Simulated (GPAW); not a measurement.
# LaTiO3 (Pm-3m) in GPAW: convergence with density grid spacing (A)

Aim: find how far density grid spacing (A) must go before the results for LaTiO3 settle, at PBE. This setting moves, with any that are tied to it; all else stays.

Program: GPAW 26.7.0. These are calculated values, not measurements. Logs are shortened: lines on timing, memory, paths and dates and some standing lists are left out, and cuts for length are marked. The log counts tension as positive stress, the text compression.

### Step 1. Starting point

It takes space group Pm-3m (No. 221, cubic). The conventional cell has a = 3.920 Å, b = 3.920 Å, c = 3.920 Å, α = 90.00°, β = 90.00°, γ = 90.00°. Around La (site symmetry m-3m) lie 12 O at 2.77 Å. Ti (site symmetry m-3m) is surrounded by 6 O at 1.96 Å. O (site symmetry 4/mmm) has 2 Ti at 1.96 Å as nearest neighbours.

Measurements of this composition are mostly on another form, of space group No. 62.

### Step 2. With density grid spacing (A) 0.24

run.py

```python
from ase.dft.bandgap import bandgap
from ase.io import read, write
from ase.units import GPa
from gpaw import GPAW, PW

atoms = read('LaTiO3.xyz')

calc = GPAW(mode=PW(800),
            h=0.24,
            xc='PBE',
            kpts={'size': (5, 5, 5), 'gamma': True},
            occupations={'name': 'fermi-dirac', 'width': 0.05},
            nbands=41,
            convergence={'density': 1e-05, 'energy': 1e-05},
            maxiter=100,
            txt='gpaw.txt')
atoms.calc = calc
energy = atoms.get_potential_energy()
forces = atoms.get_forces()
stress = atoms.get_stress()
calc.write('gs.gpw')
write('result.traj', atoms)
print(f'Energy: {energy:.6f} eV')
print('Forces (eV/A):')
print(forces.round(4))
print('Stress (GPa):', (stress / GPa).round(3))
print('Fermi level:', round(calc.get_fermi_level(), 4), 'eV')
print(f'Gap: {bandgap(calc)[0]:.4f} eV, direct: {bandgap(calc, direct=True)[0]:.4f} eV')
```

LaTiO3.xyz

```xyz
5
Lattice="3.9200000000 0.0000000000 0.0000000000 0.0000000000 3.9200000000 0.0000000000 0.0000000000 0.0000000000 3.9200000000" Properties=species:S:1:pos:R:3 pbc="T T T"
La     0.0000000000      0.0000000000      0.0000000000
Ti     1.9600000000      1.9600000000      1.9600000000
O      1.9600000000      0.0000000000      1.9600000000
O      0.0000000000      1.9600000000      1.9600000000
O      1.9600000000      1.9600000000      0.0000000000
```

Potentials or basis: GPAW PAW data sets (gpaw-data 1.2.1), pw.

Started as:

```
> OMP_NUM_THREADS=1 python run.py
```

Wall time 8.3 s (1 thread of AMD EPYC 9R45 (Zen 5), shared host); peak memory 0.2 GiB.

The run ended with an error.

### Step 3. With density grid spacing (A) 0.2

run.py, as its differences from that of step 2:

```diff
@@ -8,3 +8,3 @@
 calc = GPAW(mode=PW(800),
-            h=0.24,
+            h=0.2,
             xc='PBE',
```

LaTiO3.xyz is that of step 2.

Potentials or basis: GPAW PAW data sets (gpaw-data 1.2.1), pw.

Started as:

```
> OMP_NUM_THREADS=1 python run.py
```

Run time: 8.8 s. Hardware: 1 thread of AMD EPYC 9R45 (Zen 5), shared host; peak memory 0.21 GiB.

What came out:

| Quantity | Value |
| --- | --- |
| Free energy | -42.8291 eV |
| Pressure | 6.6 GPa |
| Band gap on the k mesh | none (metal or under the smearing width) |

### Step 4. With density grid spacing (A) 0.17

run.py, as its differences from that of step 3:

```diff
@@ -8,3 +8,3 @@
 calc = GPAW(mode=PW(800),
-            h=0.2,
+            h=0.17,
             xc='PBE',
```

LaTiO3.xyz is that of step 3.

Started as:

```
> OMP_NUM_THREADS=1 python run.py
```

It took 11 s on 1 thread of AMD EPYC 9R45 (Zen 5), shared host; peak memory 0.22 GiB.

Results:

```yaml
Free_energy: -42.7800 eV
Pressure: 6.1 GPa
Band_gap_on_the_k_mesh: none (metal or under the smearing width)
```

### Step 5. With density grid spacing (A) 0.15

run.py, as its differences from that of step 4:

```diff
@@ -8,3 +8,3 @@
 calc = GPAW(mode=PW(800),
-            h=0.17,
+            h=0.15,
             xc='PBE',
```

LaTiO3.xyz is that of step 4.

Started as:

```
> OMP_NUM_THREADS=1 python run.py
```

Run time: 14 s. Hardware: 1 thread of AMD EPYC 9R45 (Zen 5), shared host; peak memory 0.24 GiB.

Results (log left out):

```
Free energy            : -42.7780 eV
Pressure               : 6.0 GPa
Band gap on the k mesh : none (metal or under the smearing width)
```

### Step 6. With density grid spacing (A) 0.13

run.py, as its differences from that of step 5:

```diff
@@ -8,3 +8,3 @@
 calc = GPAW(mode=PW(800),
-            h=0.15,
+            h=0.13,
             xc='PBE',
```

LaTiO3.xyz is that of step 5.

Potentials or basis: GPAW PAW data sets (gpaw-data 1.2.1), pw.

Started as:

```
> OMP_NUM_THREADS=1 python run.py
```

Wall time 14 s (1 thread of AMD EPYC 9R45 (Zen 5), shared host); peak memory 0.27 GiB.

The run converged. Its results:

```yaml
Free_energy: -42.7779 eV
Pressure: 6.0 GPa
Band_gap_on_the_k_mesh: none (metal or under the smearing width)
```

### Step 7. With density grid spacing (A) 0.11

run.py, as its differences from that of step 6:

```diff
@@ -8,3 +8,3 @@
 calc = GPAW(mode=PW(800),
-            h=0.13,
+            h=0.11,
             xc='PBE',
```

LaTiO3.xyz is that of step 6.

Started as:

```
> OMP_NUM_THREADS=1 python run.py
```

It took 20 s on 1 thread of AMD EPYC 9R45 (Zen 5), shared host; peak memory 0.32 GiB.

The run converged. Its results:

```
Free energy            : -42.7779 eV
Pressure               : 6.0 GPa
Band gap on the k mesh : none (metal or under the smearing width)
```

### Step 8. With density grid spacing (A) 0.09

run.py, as its differences from that of step 7:

```diff
@@ -8,3 +8,3 @@
 calc = GPAW(mode=PW(800),
-            h=0.11,
+            h=0.09,
             xc='PBE',
```

LaTiO3.xyz is that of step 7.

Potentials or basis: GPAW PAW data sets (gpaw-data 1.2.1), pw.

Started as:

```
> OMP_NUM_THREADS=1 python run.py
```

gpaw.txt:

```text
__  _  _
 | _ |_)|_||  |
 |__||  | ||/\| - 26.7.0

Input parameters:
  mode=PW(ecut=800.0),
  convergence={'density': 1e-05, 'energy': 1e-05},
  h=0.09,
  kpts=MonkhorstPack(size=(5, 5, 5), gamma=True),
  maxiter=100,
  nbands=41,
  occupations=Occupations(name='fermi-dirac', width=0.05),
  xc=XC(name='PBE')

Diagonalizing LCAO Hamiltonian
Converting LCAO to pw mode
   .---------.
  /|         |
 * |         |
 |O|   Ti    |
 | |         |
 | .--O------.
 |/    O    /
 La--------*

Atoms  # Å, Bohr magnetons
|   | symbol |        x |        y |        z |    initial magnetic moments |
|---|--------|----------|----------|----------|-----------------------------|
| 0 |     La | 0.000000 | 0.000000 | 0.000000 | ( 0.0000,  0.0000,  0.0000) |
| 1 |     Ti | 1.960000 | 1.960000 | 1.960000 | ( 0.0000,  0.0000,  0.0000) |
| 2 |      O | 1.960000 | 0.000000 | 1.960000 | ( 0.0000,  0.0000,  0.0000) |
| 3 |      O | 0.000000 | 1.960000 | 1.960000 | ( 0.0000,  0.0000,  0.0000) |
| 4 |      O | 1.960000 | 1.960000 | 0.000000 | ( 0.0000,  0.0000,  0.0000) |

Unit cell  # Å
| periodic |        x |        y |        z |  lengths |    angles |
|----------|----------|----------|----------|----------|-----------|
|      yes | 3.920000 | 0.000000 | 0.000000 | 3.920000 | 90.000000 |
|      yes | 0.000000 | 3.920000 | 0.000000 | 3.920000 | 90.000000 |
|      yes | 0.000000 | 0.000000 | 3.920000 | 3.920000 | 90.000000 |

Number of symmetries: 48
Symmetry operations  # r_c * U_cc + t_c -> r_c
|    | kind |            matrix            |
|----|------|------------------------------|
|  0 |  E   |  1, 0, 0,  0, 1, 0,  0, 0, 1 |
|  1 |  σ   |  1, 0, 0,  0, 1, 0,  0, 0,-1 |
|  2 |  σ   |  1, 0, 0,  0, 0, 1,  0, 1, 0 |
|  3 |  C4  |  1, 0, 0,  0, 0, 1,  0,-1, 0 |
|  4 |  C4  |  1, 0, 0,  0, 0,-1,  0, 1, 0 |
|  5 |  σ   |  1, 0, 0,  0, 0,-1,  0,-1, 0 |
|  6 |  σ   |  1, 0, 0,  0,-1, 0,  0, 0, 1 |
|  7 |  C2  |  1, 0, 0,  0,-1, 0,  0, 0,-1 |
|  8 |  σ   |  0, 1, 0,  1, 0, 0,  0, 0, 1 |
|  9 |  C2  |  0, 1, 0,  1, 0, 0,  0, 0,-1 |
| 10 |  C3  |  0, 1, 0,  0, 0, 1,  1, 0, 0 |
[... 177 lines left out ...]

occupation numbers:
  Fermi-Dirac:
    width: 0.0500  # eV

poisson solver:
  ecut: 6400.0  # eV

xc functional:
  name: PBE with 2 nearest neighbor stencil

convergence criteria:
- Maximum integral of absolute [dens]ity change: 1e-05 electrons / valence electron
- Maximum [total energy] change in last 3 cyles: 1e-05 eV / valence electron
- Maximum integral of absolute [eigenst]ate change: 4e-08 eV^2 / valence electron
maximum number of iterations: 100

SCF iterations
|iter     | |      energy | eigst |  dens |
|---------|-|-------------|-------|-------|
|iter:   1| |  -47.061298 | +0.11 |       |
|iter:   2| |  -45.729889 | -1.49 | -0.91 |
|iter:   3| |  -42.782724 | -0.48 | -0.97 |
|iter:   4| |  -42.756319 | -2.38 | -1.53 |
|iter:   5| |  -42.785486 | -2.47 | -1.77 |
|iter:   6| |  -42.759721 | -2.99 | -1.92 |
|iter:   7| |  -42.759967 | -3.90 | -2.47 |
|iter:   8| |  -42.760058c| -4.86 | -2.94 |
|iter:   9| |  -42.760056c| -6.35 | -3.65 |
|iter:  10| |  -42.760057c| -7.02 | -4.17 |
|iter:  11| |  -42.760057c| -7.72c| -4.95 |
|iter:  12| |  -42.760057c| -8.55c| -5.74c|

Converged in 12 steps
Energy contributions relative to reference atoms: (reference = -260459.693906)

Energy contributions:
  Kinetic:          62.282769
  Coulomb:         -61.860310
  Zero:              0.030243
  External:          0.000000
  Xc:              -43.194965
  Entropy:          -0.035585
  Spinorbit:         0.000000
  ----------------------------
  Free energy:     -42.777850
  Extrapolated:    -42.760057

dipole moment: (-35.945736, -35.945736, -35.945736)  # |e|*Ang

Fermi level: 12.640
Eigenvalues  # (at kpt = [0.000, 0.000, 0.000])
| band index |      eig [eV] | occ [0-2] |
|------------|---------------|-----------|
|          0 |       -45.527 |     2.000 |
|        ... |               |           |
|         17 |         8.852 |     2.000 |
|         18 |         8.852 |     2.000 |
|         19 |         8.852 |     2.000 |
|         20 |        11.821 |     2.000 |
|         21 |        11.821 |     2.000 |
|         22 |        11.821 |     2.000 |
[... 8 lines left out ...]
|         31 |        14.081 |     0.000 |
|         32 |        14.889 |     0.000 |
|        ... |               |           |
|         40 |        26.596 |     0.000 |

No gap
No difference between direct/indirect transitions

Forces  # eV/Ang
|        x |        y |       z |
|----------|----------|---------|
| -0.00000 | -0.00000 | 0.00000 |  # La   0
|  0.00000 |  0.00000 | 0.00000 |  # Ti   1
| -0.00000 |  0.00000 | 0.00000 |  # O    2
|  0.00000 | -0.00000 | 0.00000 |  # O    3
| -0.00000 |  0.00000 | 0.00000 |  # O    4

Stress tensor  # eV/Ang^3
|         x |         y |         z |
|-----------|-----------|-----------|
| -0.037660 |  0.000000 |  0.000000 |
|  0.000000 | -0.037660 |  0.000000 |
|  0.000000 |  0.000000 | -0.037660 |

# Writing to gs.gpw (mode='')
```

It took 36 s on 1 thread of AMD EPYC 9R45 (Zen 5), shared host; peak memory 0.48 GiB.

Results:

| Item | Value |
| --- | --- |
| Free energy | -42.7778 eV |
| Pressure | 6.0 GPa |
| Band gap on the k mesh | none (metal or under the smearing width) |

### Step 9. The series at a glance

| density grid spacing (A) | energy less the tightest run, at zero smearing (meV/atom) | pressure (GPa) | SCF cycles | CPU time (s) | peak memory (GiB) |
| --- | --- | --- | --- | --- | --- |
| 0.24 | crashed | - | - | - | - |
| 0.2 | -10.24 | 6.59 | 12 | 8.8 | 0.21 |
| 0.17 | -0.42 | 6.06 | 12 | 11 | 0.22 |
| 0.15 | -0.03 | 6.04 | 12 | 14 | 0.24 |
| 0.13 | -0.02 | 6.04 | 12 | 14 | 0.27 |
| 0.11 | -0.01 | 6.03 | 12 | 20 | 0.32 |
| 0.09 | 0.00 | 6.03 | 12 | 36 | 0.48 |

Against the tightest run, the energy stays within 1 meV/atom from 0.17 on; the pressure stays within 0.1 GPa from 0.17 on. The tightest run that finished is the yardstick and may itself not be fully converged.

Caveats: one-centre terms of the f shell are cut off; an odd number of electrons without spin polarisation forces a metal; a magnetic or distorted state may lie lower; semilocal functionals often make such compounds metallic where correlation or magnetic order opens a gap, which also shifts bond lengths.
